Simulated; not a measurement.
Crystal: TaNi3.

```
Ta Ni
1.0
    -1.81350    1.81350    3.72750
     1.81350   -1.81350    3.72750
     1.81350    1.81350   -3.72750
Ta Ni
1 3
Direct
  0.00000 0.00000 0.00000
  0.50000 0.50000 0.00000
  0.25000 0.75000 0.50000
  0.75000 0.25000 0.50000
```

Base run:

```yaml
Program: an electronic-structure code
Functional: PBEsol
Potentials_or_basis: built-in PAW
Cutoff: "420 eV (not typed: the program's choice for these potentials)"
k_mesh: 9 × 9 × 9
Occupations: fermi-dirac, width 0.05 eV
Spin: collinear spin, ferromagnetic start
Starting_moments: "[0.0, 1.2666666667, 1.2666666667, 1.2666666667] μB"
Fixed_moment: 3.8 μB
```

Its results: pressure 3.8 GPa; site moments Ta +0.52; Ni +1.06, +0.88 μB.

The run is repeated on the same cell with these changes: fixed moment from 3.8 μB to 4.5 μB; moments at the start from [0.0, 1.27, 1.27, 1.27] to [0.0, 1.5, 1.5, 1.5]. What comes out?

Pressure 7.2 GPa; site moments Ta +0.68; Ni +1.20, +1.02 μB.

Caveats: the total moment is fixed, so each spin has its own Fermi level; the PAW data sets come from PBE, with cores solved anew for the run's functional, which leaves a small shift of forces and pressure; the thresholds are loose for stress.

Timing: of two timed runs behind this (PBEsol single point; inputs of 4 atoms), the shorter took 11 s of wall time and the longer 12 s, on 2 threads of Arm Neoverse V2. Launch command: `dft run input.yaml --threads 2 --pin off --max-ram 5632MiB --backend cpu --events-out ev --progress --plain --runs-dir out`. The hosts were shared, and the program was a development build.
